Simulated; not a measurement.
## SrSO4: single point with PBE

Crystal: SrSO4.

```
Sr S O
1.0
     0.00000    3.61158    3.61158
     3.61158    0.00000    3.61158
     3.61158    3.61158    0.00000
Sr S O
1 1 4
Cartesian
  3.6076 3.5964 3.6099
  0.0326 0.0474 0.0291
  0.8335 0.8637 0.8833
  0.9104 2.7064 2.7301
  2.8065 2.8100 0.8193
  2.7501 0.8137 2.7440
```

The cell comes from a database or a generator and needn't be the stable form of this composition.

The cell isn't the ideal one: atoms moved at random, drawn with an rms of 0.05 Å.

```yaml
Program: an electronic-structure code
Task: single point
Functional: PBE
Potentials_or_basis: built-in PAW
Cutoff: "420 eV (not typed: the program's choice for these potentials)"
k_mesh: 7 × 7 × 7
Occupations: fermi-dirac, width 0.05 eV
Spin: no spin polarisation
```

- Pressure: 3.8 GPa
- Largest force: 5.710 eV/Å
- Band gap on the k mesh: 3.66 eV, indirect (least direct gap 3.66 eV)

Forces in eV/Å, atoms in the order of the input:
```
Sr   0.028  0.105  0.083
S    0.564 -3.014 -4.816
O    2.121  2.161  1.334
O   -0.929  2.081  1.645
O   -1.978 -2.318  2.348
O    0.194  0.985 -0.594
```

Stress tensor (GPa, compression positive):
```
 3.89  5.98  0.82
 5.98  4.33 -3.98
 0.82 -3.98  3.23
```

Levels at points of the mesh, in eV from the valence-band top:
```
           k point  band 17  band 18  band 19  band 20  band 21  band 22  band 23  band 24
(0.00, 0.00, 0.00)    -1.73    -0.39    -0.17    -0.01     3.66     6.08     6.19     6.22
```

Run time: 22 s on 2 threads of Arm Neoverse V1, with other jobs on the host, peak memory 0.56 GiB.

Caveat: odd divisions of the mesh miss points on the zone boundary, where band edges often lie, so the gap on the mesh can be too wide; the pressure holds a Pulay correction of +0.5 GPa for the finite cutoff. A k mesh can miss the band edges.
